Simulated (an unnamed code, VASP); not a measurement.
Given: the input of a run of VASP 6.6.1 on Mg.

File INCAR:

```
SYSTEM = Mg
PREC     = Accurate       ! precision mode
ENCUT    = 600            ! plane-wave cutoff, eV
EDIFF    = 1E-7           ! SCF threshold, eV
ISMEAR   = -1             ! smearing method
SIGMA    = 0.05           ! smearing width, eV
LREAL    = .FALSE.        ! projectors in reciprocal space
LASPH    = .TRUE.         ! aspherical terms in the spheres
NELM     = 80             ! most SCF steps
ALGO     = Fast           ! electronic algorithm
ISIF     = 3              ! what is computed and relaxed
LWAVE    = .FALSE.        ! write WAVECAR
LCHARG   = .FALSE.        ! write CHGCAR
GGA      = PE             ! functional
IBRION   = 2              ! ionic algorithm
NSW      = 40             ! ionic steps
EDIFFG   = -0.02          ! ionic threshold
```

Contents of KPOINTS:

```
regular mesh
0
G
  10 10 5
  0 0 0
```

POSCAR

```
Mg
1.0
    3.2093000000      0.0000000000      0.0000000000
   -1.6046500000      2.7793353284      0.0000000000
    0.0000000000      0.0000000000      5.2103000000
Mg
2
Direct
    0.6666666667      0.3333333333      0.7500000000
    0.3333333333      0.6666666667      0.2500000000
```

Potentials or basis: VASP PAW PBE potentials, release 64 (Mg_pv).

Launch:

```bash
$ cat potpaw_PBE.64/Mg_pv/POTCAR > POTCAR
$ mpirun -np 1 vasp_std > vasp.out
```

Problem. Set up the same calculation for the unnamed code. Potentials there: unnamed-code PAW.

Solution. As run (the cutoff follows the program's own potentials):

The input input.yaml:

```yaml
crystal:
  lattice:
    - [3.2093, 0.0, 0.0]
    - [-1.60465, 2.7793353284, 0.0]
    - [0.0, 0.0, 5.2103]
  atoms:
    - { symbol: Mg, position: [0.6666666667, 0.3333333333, 0.75] }
    - { symbol: Mg, position: [0.3333333333, 0.6666666667, 0.25] }
hamiltonian:
  xc: pbe
  pseudopotentials: { kind: paw }
kpoints:
  mp_grid: { grid: [10, 10, 5] }
scf:
  occupations: { method: fermi_dirac, width: 0.05 }
output:
  forces: true
  stress: true
relax:
  f_tol: 0.01
  max_steps: 40
  cell: { stress_tol: 0.05 }
```

Potentials or basis: unnamed-code PAW.

The run is started by

```sh
$ dft run input.yaml --threads 2 --pin off --max-ram 5632MiB --backend cpu --events-out ev --progress --plain --runs-dir out
```

Both were run:

|  | VASP | unnamed code | unnamed code less VASP |
| --- | --- | --- | --- |
| relaxed volume (Å³/atom) | 22.67 | 23.02 | +0.351 |
| relaxed cell length with the largest relative difference (Å) | 5.267 | 5.298 | +0.0310 |
| energy change over the relaxation (meV/atom) | -4 | -3 | +1.3 |

The two sets of potentials don't hold the same shells in valence.

Caveats: the plane-wave basis is chosen anew once the cell has moved, so the energies of steps on either side of that aren't comparable (unnamed code).

Run times:

- unnamed code: 5.4 s of wall time on 2 threads of an Intel Xeon at 2.7 GHz, started by `dft run input.yaml --threads 2 --pin off --max-ram 5632MiB --backend cpu --events-out ev --progress --plain --runs-dir out`.

Each time is that of a single run on a host shared with other jobs, which can slow it. The unnamed code's time covers its whole relaxation, of 6 steps. The unnamed code was a development build. These times show the scale of the cost.
